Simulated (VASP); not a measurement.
YSi:

```
Y Si
1.0
     2.11632   -5.22767    0.00000
     2.11632    5.22767    0.00000
     0.00000    0.00000    3.80795
Y Si
2 2
Direct
  0.14038 0.85962 0.75000
  0.85962 0.14038 0.25000
  0.42378 0.57622 0.75000
  0.57622 0.42378 0.25000
```

The cell is a database's computed one.

Program: VASP 6.6.1. Alike in all runs: task single point; potentials or basis VASP PAW PBE potentials, release 64 (Y_sv, Si); no spin polarisation; cell as given; k mesh 10 × 10 × 12. Hardware: 1 thread of Intel(R) Xeon(R) Platinum 8375C CPU @ 2.90GHz (Ice Lake), with other jobs on the host.

Question: Order these runs on this cell by their wall time, lowest first.
A. level PBEsol; cutoff (eV) 520; smearing gaussian 0.5 eV
B. level r2SCAN; cutoff (eV) 520; smearing gaussian 0.1 eV
C. level PBEsol; cutoff (eV) 900; smearing gaussian 0.1 eV

Answer: A (450 s), C (1000 s), B (2200 s).
